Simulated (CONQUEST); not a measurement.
CdTe:

```
Te Cd
1.0
     4.63327    0.00000    0.00000
     0.00000    7.60243    0.00000
     0.00000    0.00000    8.02505
Te Cd
4 4
Direct
  0.00000 0.87464 0.33333
  0.50000 0.87464 0.83333
  0.00000 0.37464 0.66667
  0.50000 0.37464 0.16667
  0.00000 0.50036 0.33333
  0.50000 0.50036 0.83333
  0.00000 0.00036 0.66667
  0.50000 0.00036 0.16667
```

Measurements of this composition are mostly on another form, of space group No. 216.

Base run:

```yaml
Program: CONQUEST 1.3
Functional: PBE
Potentials_or_basis: PseudoDojo NC PBE, DZP, grid cutoff 120 Ha
k_mesh: 6 × 4 × 4
Occupations: fermi-dirac, width 0.05 eV
Spin: no spin polarisation
```

Its results: band gap on the k mesh 0.87 eV; pressure 1.6 GPa; largest force 0.009 eV/Å.

Q: The run is repeated on the same cell with these changes: functional from PBE to PBEsol; potentials or basis from PseudoDojo NC PBE, DZP, grid cutoff 120 Ha to PseudoDojo NC PBEsol, DZP, grid cutoff 120 Ha. What comes out?

A: Band gap on the k mesh 0.79 eV; pressure -0.7 GPa; largest force 0.009 eV/Å.

Caveats: the box holds several primitive cells, so bands are folded and the points are those of the box's own zone; spin-orbit coupling is left out, which moves the levels of the heavy elements; the basis of atomic orbitals isn't converged, which shifts pressures, moduli and gaps.

Wall times: PBEsol single point, 56 s on one thread of Intel Xeon 6975P-C (Granite Rapids); PBE single point, 1.9 min on one thread of AMD EPYC 7R43 (Zen 3). Launch command: `OMP_NUM_THREADS=1 Conquest`. This isn't a like-for-like benchmark. The hosts were shared with other jobs, which can slow a run.
